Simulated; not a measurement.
**Calculated gradients around a point defect for Al2O3 with an O vacancy**

Defect: an O vacancy, cell charge +2, 39 atoms; a supercell of Al2O3 (corundum type, R-3c) built from a refined structure from the COD, with the ions relaxed around the defect (PBE).

Space group C2 (No. 5); a = 10.2604, b = 9.5210, c = 6.9987 Å, β = 95.85°.

```csv
site,Wyckoff,site symmetry,x,y,z
Al1,4c,1,0.3530,0.9983,0.3957
Al2,4c,1,0.8558,0.0028,0.4091
Al3,4c,1,0.6095,0.2613,0.8875
Al4,4c,1,0.6022,0.7497,0.8960
Al9,4c,1,0.6683,0.9902,0.1149
Al10,4c,1,0.1438,0.0004,0.1078
Al11,4c,1,0.3984,0.7525,0.6004
Al12,4c,1,0.3971,0.2473,0.6029
O17,2a,2,0.5000,0.5989,0.0000
O18,4c,1,0.2486,0.8468,0.4978
O20,4c,1,0.6730,0.0752,0.3476
O21,4c,1,0.1728,0.0775,0.3455
O22,4c,1,0.4213,0.8295,0.8478
O23,4c,1,0.4251,0.3160,0.8544
O28,2b,2,0.5000,0.9035,0.5000
O29,2b,2,0.5000,0.3993,0.5000
O30,4c,1,0.7433,0.1524,0.0002
O32,4c,1,0.3274,0.9258,0.1457
O33,4c,1,0.8348,0.9310,0.1593
O34,4c,1,0.5741,0.1693,0.6607
O35,4c,1,0.5762,0.6748,0.6528
```

One atom of each set is listed; the run and its k-mesh use a cell of 39 atoms with edges of 7.00, 7.00, 7.00 Å.

The vacancy sits at fractional position (0.5000, 0.0967, 0.0000).

Computed with an electronic-structure code: DFT, PBE, plane waves and PAW, scalar-relativistic, 420 eV cutoff, Γ-centred 3×3×3 k-points, Fermi–Dirac smearing 0.01 eV, cell charge +2.

V_zz is the principal component of the electric field gradient with the largest magnitude, η = (V_xx − V_yy)/V_zz and C_Q = eQV_zz/h.

Moments used: Q(27Al) = 146.6 mb; Q(17O) = -25.58 mb.

The last gradient column comes from a run on the pure host: its own cell of 10 atoms at the same lattice, PBE, 7×7×7 k-points, ions relaxed with PBE. Small differences can come from the two k-meshes. Its pressure is 7 GPa.

(1) What gradients do the nuclei at and around the defect feel?

Results:

(1) The run is not spin-polarised.

```csv
site,atoms alike,distance (Å),V_zz (10²¹ V/m²),η,C_Q (MHz),V_zz (η) in the pure host
Al9,2,2.09,3.33,0.17,11.8,0.56 (0.00)
Al3,2,2.13,2.28,0.14,8.08,0.56 (0.00)
O23,2,2.41,-4.99,0.53,3.09,-3.88 (0.51)
O30,2,2.55,-5.45,0.77,3.37,-3.88 (0.51)
O34,2,2.66,-3.71,0.69,2.30,-3.88 (0.51)
O32,2,2.68,-2.37,0.66,1.46,-3.88 (0.51)
O22,2,2.84,-3.07,0.79,1.90,-3.88 (0.51)
O20,2,2.87,-4.49,0.52,2.78,-3.88 (0.51)
Al12,2,3.21,1.20,0.60,4.25,0.56 (0.00)
Al1,2,3.42,0.68,0.73,2.41,0.56 (0.00)
Al4,2,3.56,1.19,0.76,4.22,0.56 (0.00)
O33,2,3.83,-3.28,0.75,2.03,-3.88 (0.51)
Al2,2,4.49,-0.57,0.82,-2.03,0.56 (0.00)
O35,2,4.80,-3.79,0.75,2.35,-3.88 (0.51)
```

The nearest sites are listed, then the nearest (where missing) and the farthest of each element: 14 of 21 sites, with |V_zz| up to 4.35 on the others.

Against the pure host, among the host's own atoms, the gradient tensor moves most on Al9 at 2.09 Å, by 3.48 along its most changed direction (V_zz from 0.56 to 3.33, now along another axis); on O35, the farthest listed (4.80 Å), it moves by 0.59. On Al9, Al4 and Al2 the largest value lies along another axis than in the host, so the two V_zz can't be compared directly.

The defect repeats with the cell of 39 atoms, so it feels its images. O33 and O35 lie about as near to a second image as to the first, so V_zz and η there (zeros too) aren't those beside a lone defect. A uniform background compensates the cell's charge. The cell keeps the host's lattice, and with the defect in it the PBE pressure is 14 GPa (in a charged cell this depends on the convention for the mean potential).

The relaxation (5 steps) took 6.8 min of wall time (6.8 min of CPU time) and 0.83 GiB at its peak, on 1 thread of Arm Neoverse N1 (aarch64; 8 cores open to the job, memory cap 3.0 GiB, no GPU), a shared host with a load of 0.5 a core.
